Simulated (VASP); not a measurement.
# TiSi (Pmm2) in VASP: single point with PBE

Aim: the single point of TiSi with PBE.

Program: VASP 6.6.1. These are calculated values, not measurements. Logs are shortened: lines on timing, memory, paths and dates and some standing lists are left out, and cuts for length are marked.

## Step 1: The crystal as given

Symmetry: Pmm2, No. 25, orthorhombic system. The conventional cell has a = 3.618 Å, b = 6.492 Å, c = 4.973 Å, α = 90.00°, β = 90.00°, γ = 90.00°. Around Ti (site symmetry mm2) lie 6 Si at 2.31 to 2.54 Å. Ti (site symmetry mm2) has 6 Si at 2.51 to 2.58 Å as nearest neighbours. Ti (site symmetry mm2) has 4 Si at 2.44 Å as nearest neighbours. Around Ti (site symmetry mm2) lie 6 Si at 2.41 to 2.63 Å. Si (site symmetry m) has 6 Ti at 2.41 to 2.58 Å as nearest neighbours. Si (site symmetry m) is surrounded by 5 Ti at 2.31 to 2.63 Å.

## Step 2: Single point, PBE

Input file INCAR:

```
SYSTEM = TiSi
PREC = Accurate ; ENCUT = 520
EDIFF = 1E-6 ; ISMEAR = -1
SIGMA = 0.1 ; LREAL = .False.
LASPH = .True. ; NELM = 100
ALGO = Fast ; ISIF = 2
LWAVE = .False. ; LCHARG = .False.
GGA = PE ; NBANDS = 42
```

Input file KPOINTS:

```
regular mesh
0
Gamma
  7 4 5
  0 0 0
```

Input file POSCAR:

```
TiSi
1.0
    3.6180000000      0.0000000000      0.0000000000
    0.0000000000      6.4920000000      0.0000000000
    0.0000000000      0.0000000000      4.9730000000
Ti Si
4 4
Direct
    0.0000000000      0.5000000000      0.0000000000
    0.5000000000      0.5000000000      0.5000000000
    0.5000000000      0.0000000000      0.5000000000
    0.0000000000      0.0000000000      0.0000000000
    0.0000000000      0.7660000000      0.6250000000
    0.0000000000      0.2340000000      0.6250000000
    0.5000000000      0.2880000000      0.0780000000
    0.5000000000      0.7120000000      0.0780000000
```

Potentials or basis: VASP PAW PBE potentials, release 64 (Ti_sv, Si).

Launch:

```
$ cat potpaw_PBE.64/Ti_sv/POTCAR potpaw_PBE.64/Si/POTCAR > POTCAR
$ mpirun -np 1 vasp_std > vasp.out
```

OUTCAR:

```text
SYSTEM = TiSi
   PREC = Accurate
   ENCUT = 520
   EDIFF = 1E-6
   ISMEAR = -1
   LREAL = .False.
   LASPH = .True.
   NELM = 100
   ISIF = 2
   GGA = PE

 ion  position               nearest neighbor table
   1  0.000  0.500  0.000-   7 2.31   8 2.31   7 2.31   8 2.31   5 2.54   6 2.54
   2  0.500  0.500  0.500-   7 2.51   8 2.51   5 2.58   6 2.58   5 2.58   6 2.58
   3  0.500  0.000  0.500-   5 2.44   6 2.44   5 2.44   6 2.44   7 2.81   8 2.81
   4  0.000  0.000  0.000-   5 2.41   6 2.41   7 2.63   8 2.63   7 2.63   8 2.63
   5  0.000  0.766  0.625-   4 2.41   3 2.44   3 2.44   1 2.54   2 2.58   2 2.58   8 2.91   8 2.91
                             6 3.04
   6  0.000  0.234  0.625-   4 2.41   3 2.44   3 2.44   1 2.54   2 2.58   2 2.58   7 2.91   7 2.91
                             5 3.04
   7  0.500  0.288  0.078-   1 2.31   1 2.31   2 2.51   4 2.63   4 2.63   8 2.75   3 2.81   6 2.91
                             6 2.91
   8  0.500  0.712  0.078-   1 2.31   1 2.31   2 2.51   4 2.63   4 2.63   7 2.75   3 2.81   5 2.91
                             5 2.91

  LATTYP: Found a simple orthorhombic cell.
 ALAT       =     3.6180000000
 B/A-ratio  =     1.3745163074
 C/A-ratio  =     1.7943615257

  Lattice vectors:

 A1 = (  -3.6180000000,   0.0000000000,   0.0000000000)
 A2 = (   0.0000000000,   0.0000000000,   4.9730000000)
 A3 = (   0.0000000000,   6.4920000000,   0.0000000000)

Analysis of symmetry for initial positions (statically):
=====================================================================
 Subroutine PRICEL returns:
 Original cell was already a primitive cell.

 Routine SETGRP: Setting up the symmetry group for a
 simple orthorhombic supercell.

 Subroutine GETGRP returns: Found  4 space group operations
 (whereof  4 operations were pure point group operations)
 out of a pool of  8 trial point group operations.

The static configuration has the point symmetry C_2v.

Analysis of symmetry for dynamics (positions and initial velocities):
=====================================================================
 Subroutine PRICEL returns:
 Original cell was already a primitive cell.

 Routine SETGRP: Setting up the symmetry group for a
 simple orthorhombic supercell.

 Subroutine GETGRP returns: Found  4 space group operations
 (whereof  4 operations were pure point group operations)
 out of a pool of  8 trial point group operations.

The dynamic configuration has the point symmetry C_2v.

 Subroutine INISYM returns: Found  4 space group operations
 (whereof  4 operations are pure point group operations),
[... 115 lines left out ...]
   ISYM   =      2    0-nonsym 1-usesym 2-fastsym
   POTIM  = 0.5000    time-step for ionic-motion
   TEBEG  =    0.0;   TEEND  =   0.0 temperature during run
   PSTRESS=    0.0 pullay stress
   NELECT =      64.0000    total number of electrons
   NUPDOWN=      -1.0000    fix difference up-down
   EMIN   =  10.00;   EMAX   =-10.00  energy-range for DOS
   EFERMI =   0.00;   METHOD = LEGACY
   ISMEAR =    -1;   SIGMA  =   0.10  broadening in eV -4-tet -1-fermi 0-gaus
   EFERMI_NEDOS =   21; number of points for ismear=-14 and -15
   IALGO  =     68    algorithm
   IMIX   =      4    mixing-type and parameters
     AMIX     =   0.40;   BMIX     =  1.00
     AMIX_MAG =   1.60;   BMIX_MAG =  1.00
  volume/ion in A,a.u.               =      14.60        98.53
  Fermi-wavevector in a.u.,A,eV,Ry     =   1.339614  2.531503 24.416545  1.794565
  Thomas-Fermi vector in A             =   2.467992
   LORBIT       =      0    0 simple, 1 ext, 2 COOP (PROOUT), +10 PAW based schemes
   GGA     = PE    functional components
   LHFCALC =     F    Hartree Fock is set to
   AEXX    =    0.0000 exact exchange contribution
   IVDW    =     0    specifies the selected vdW correction
   LEPSILON=     F    determine dielectric tensor
   LRPA    =     F    only Hartree local field effects (RPA)
 non-spin polarized calculation
 RMM-DIIS sequential band-by-band and
  energy-cutoff  :      520.00
  volume of cell :      116.81
 maximum number of plane-waves:      3168
 NGX is ok and might be reduce to    28
   NGX = 13   NGY = 25   NGZ = 19

 number of electron      64.0000008 magnetization

 Free energy of the ion-electron system (eV)
  ---------------------------------------------------
  ext. energy  EPLUGINS =         0.00000000
  ---------------------------------------------------
  free energy    TOTEN  =       -53.95566614 eV

  energy without entropy =      -53.73854214  energy(sigma->0) =      -53.84710414

 E-fermi :   9.6242     XC(G=0): -11.6685

 val. band max:        9.6197136329   @ k =   0.0000   0.0000   0.4000
 cond. band min:       9.6271402741   @ k =   0.0000   0.2500   0.0000
 fundamental gap:      0.0074266412
 Fermi energy:         9.6242066590

 k-point     1 :       0.0000    0.0000    0.0000
  band No.  band energies     occupation
      1     -46.8674      2.00000
      2     -46.7974      2.00000
      3     -46.7360      2.00000
      4     -46.3763      2.00000
      5     -23.2739      2.00000
      6     -23.2538      2.00000
[... 1069 lines left out ...]
     41      12.8851      0.00000
     42      12.9632      0.00000

 [... further k-points ...]

------------------------ aborting loop because EDIFF is reached ----------------------------------------

  FORCE on cell =-STRESS in cart. coord.  units (eV):
  Direction    XX          YY          ZZ          XY          YZ          ZX
  --------------------------------------------------------------------------------------
  -------------------------------------------------------------------------------------
  Total       13.8952859     20.8801412      3.6559934      0.0000000      0.0000000      0.0000000
  in kB      190.5954539    286.4036058     50.1476346      0.0000000      0.0000000      0.0000000
  external PRESSURE =     175.7155648 kB  Pullay stress =       0.0000000 kB

 VOLUME and BASIS-vectors are now :
 -----------------------------------------------------------------------------
  energy-cutoff  :      520.00
  volume of cell :      116.81
      direct lattice vectors                 reciprocal lattice vectors
     3.618000000  0.000000000  0.000000000     0.276395799  0.000000000  0.000000000
     0.000000000  6.492000000  0.000000000     0.000000000  0.154035736  0.000000000
     0.000000000  0.000000000  4.973000000     0.000000000  0.000000000  0.201085864

 POSITION                                       TOTAL-FORCE (eV/Angst)
 -----------------------------------------------------------------------------------
      0.00000      3.24600      0.00000         0.000000      0.000000     -0.387489
      1.80900      3.24600      2.48650         0.000000      0.000000      1.811931
      1.80900      0.00000      2.48650         0.000000      0.000000     -0.816272
      0.00000      0.00000      0.00000         0.000000      0.000000      2.620620
      0.00000      4.97287      3.10812         0.000000     -1.394896     -1.220433
      0.00000      1.51913      3.10812         0.000000      1.394896     -1.220433
      1.80900      1.86970      0.38789         0.000000     -3.423818     -0.393962
      1.80900      4.62230      0.38789         0.000000      3.423818     -0.393962
 -----------------------------------------------------------------------------------
    total drift:                                0.000000      0.000000      0.000077

  FREE ENERGIE OF THE ION-ELECTRON SYSTEM (eV)
  ---------------------------------------------------
  free  energy   TOTEN  =       -53.9556661388 eV

  energy  without entropy=      -53.7385421360  energy(sigma->0) =      -53.84710414
```

Run time: 9.6 min. Hardware: 1 thread of Intel Xeon Platinum 8488C (Sapphire Rapids), shared host; peak memory 0.29 GiB.

What came out:

```yaml
Free_energy: -53.9557 eV
Pressure: 17.6 GPa
Largest_force: 3.446 eV/Å
Band_gap_on_the_k_mesh: none (metal or under the smearing width)
```

Forces in eV/Å, atoms in the order of the input:
```
Ti   0.000  0.000 -0.387
Ti   0.000  0.000  1.812
Ti   0.000  0.000 -0.816
Ti   0.000  0.000  2.621
Si   0.000 -1.395 -1.220
Si   0.000  1.395 -1.220
Si   0.000 -3.424 -0.394
Si   0.000  3.424 -0.394
```

Stress tensor (GPa, compression positive):
```
19.06  0.00  0.00
 0.00 28.64  0.00
 0.00  0.00  5.01
```

Caveat: so large a pressure means that the cell lies far from this level's equilibrium, or that cutoff or potentials fall short; forces of over 1 eV/Å show positions far from the minimum, so gaps and moduli don't describe the material at rest.
